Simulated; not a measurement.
## InAgO$_{2}$, one cell by several methods

```
CELL_PARAMETERS angstrom
1.64437 0.94938 6.31863
-1.64437 0.94938 6.31863
0.00000 -1.89875 6.31863
ATOMIC_POSITIONS crystal
In 0.50000 0.50000 0.50000
Ag 0.00000 0.00000 0.00000
O 0.89018 0.89018 0.89018
O 0.10982 0.10982 0.10982
```

Atoms are numbered in the order listed.

The cell is the one relaxed in the Materials Project (mp-22660), not relaxed further here; entries there can be hypothetical.

Spin–orbit coupling is left out, though it moves levels of the heavy atoms by tenths of an eV or more.

All numbers are computed: DFT, r2SCAN, PAW with the program's default frozen-core files, scalar-relativistic; DFT, r2SCAN, all-electron PAW with datasets made for the crystal, scalar-relativistic; DFT, r2SCAN, all-electron LAPW, scalar-relativistic.

For PAW: a Γ-centred 12×12×12 k mesh, Fermi–Dirac smearing of 0.08 eV, cutoff 500 eV, no spin polarisation; the PAW files were made with PBE, and the program remakes their frozen cores for this functional. The crystal-made all-electron datasets (AE datasets) take a cutoff of 400 eV at this cell. LAPW targets a basis error of 0.5 meV/atom. The runs share mesh, smearing and spin set-up. Plane-wave (PAW) pressures include the program's estimate of the Pulay term.

Stress and pressure are positive in compression.

Spin–orbit coupling is left out, which moves gradients at and beside heavy atoms by some per cent and at worst by a factor of two.

Levels count from the top of the valence band.

```tsv
quantity	PAW	AE datasets	LAPW
pressure (GPa)	-0.42	-0.49	-0.49
stress xx (GPa)	-0.55	-0.59	-0.59
stress zz (GPa)	-0.16	-0.28	-0.29
force on O3, z (eV/Å)	-0.083	-0.079	-0.079
band gap (eV)	0.707	0.717	0.717
highest filled level at F (eV)	-0.005	-0.005	-0.005
lowest empty level at F (eV)	3.850	3.847	3.847
highest filled level at L (eV)	-0.371	-0.370	-0.370
lowest empty level at L (eV)	3.655	3.652	3.652
highest filled level at Γ (eV)	-0.783	-0.785	-0.785
lowest empty level at Γ (eV)	0.707	0.717	0.717
field gradient Vzz at In1 (10²¹ V/m²)	7.19	7.70	–
field gradient Vzz at Ag2 (10²¹ V/m²)	-19.60	-20.15	–
field gradient Vzz at O3 (10²¹ V/m²)	2.65	2.63	–
```

PAW's pressure differs from the LAPW value by +0.07 GPa.

Cost: 3 timed runs behind this (inputs of 4 atoms) took 85 s to 6.6 min of wall time each, on one thread of Arm Neoverse V1. Launch command: `dft run input.yaml --threads 1 --pin off --max-ram 4096MiB --backend cpu --events-out ev --progress --plain --runs-dir out`. The hosts were shared with other jobs. The program was a development build.
